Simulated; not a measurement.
**Infrared modes and screening in TaO2F (P4/mmm)**

Perturbation theory with PBEsol in a PAW code on the PBEsol cell, ground state and force constants on a 6×6×6 mesh. (Simulation; spin polarisation is off.)

It is tetragonal, P4/mmm (No. 123); conventional cell a = 3.858 Å, c = 4.061 Å, 15.11 Å³ an atom. Ta has 4 O at 1.93 Å and 2 F at 2.03 Å; O has 2 Ta at 1.93 Å; F has 2 Ta at 2.03 Å.

```cif
data_structure
_symmetry_space_group_name_H-M 'P4/mmm'
_symmetry_Int_Tables_number 123
_cell_length_a 3.8580
_cell_length_b 3.8580
_cell_length_c 4.0607
_cell_angle_alpha 90.000
_cell_angle_beta 90.000
_cell_angle_gamma 90.000
_cell_volume 60.44
loop_
_atom_site_label
_atom_site_type_symbol
_atom_site_symmetry_multiplicity
_atom_site_Wyckoff_symbol
_atom_site_fract_x
_atom_site_fract_y
_atom_site_fract_z
_atom_site_occupancy
Ta1 Ta 1 a 0.00000 0.00000 0.00000 1
O1 O 2 f 0.00000 0.50000 0.00000 1
F1 F 1 b 0.00000 0.00000 0.50000 1
```

Optical modes without the longitudinal term (negative means imaginary):
```json
{"ω (cm⁻¹)": "-177", "degeneracy": "1", "IR intensity, summed over the level ((D/Å)²/amu)": "0.00"}
{"ω (cm⁻¹)": "-103", "degeneracy": "2", "IR intensity, summed over the level ((D/Å)²/amu)": "106.33"}
{"ω (cm⁻¹)": "-64", "degeneracy": "1", "IR intensity, summed over the level ((D/Å)²/amu)": "10.35"}
{"ω (cm⁻¹)": "196", "degeneracy": "2", "IR intensity, summed over the level ((D/Å)²/amu)": "0.16"}
{"ω (cm⁻¹)": "479", "degeneracy": "1", "IR intensity, summed over the level ((D/Å)²/amu)": "9.62"}
{"ω (cm⁻¹)": "524", "degeneracy": "2", "IR intensity, summed over the level ((D/Å)²/amu)": "106.61"}
```

3 optical levels at Γ are imaginary (177i, 103i, 64i cm⁻¹, printed negative): the cell isn't a minimum and would distort. The program warns that the force constants, and all that is formed from them, aren't settled on this k mesh. Of the real levels 3 are infrared active, the strongest at 524 cm⁻¹.

ε∞: 5.53 along x and y, 2.84 along z. Born charges, averaged over directions: Ta +8.55, O -3.44, F -1.67 e.

For comparison, on the r2SCAN cell the mean ε∞ is 4.18 with r2SCAN (ground state on 6×6×6; least gap 2.02 eV), 4.54 with PBE (ground state on 6×6×6; least gap 1.63 eV).

Spin-orbit coupling is left out, which matters wherever the heavy atoms make up the band edges.

Cost: 8 timed runs behind this took 1.5 to 40 s of wall time each (median 7 s), on 2 threads of Intel Xeon 6975P-C (Granite Rapids). Of these: PBE band structure (4 atoms), 1.5 s; r2SCAN single point (4 atoms), 2.3 s; PBE relaxation (4 atoms), 2.9 s; PBEsol relaxation (4 atoms), 5.3 s; r2SCAN relaxation (4 atoms), 8.6 s; PBEsol phonon run, 40 s. Launch command: `dft run input.yaml --threads 2 --pin off --max-ram 2211MiB --backend cpu --events-out ev --progress --plain --runs-dir out`. Each time covers all that its run computed. The hosts were shared with other jobs. The program was a development build.
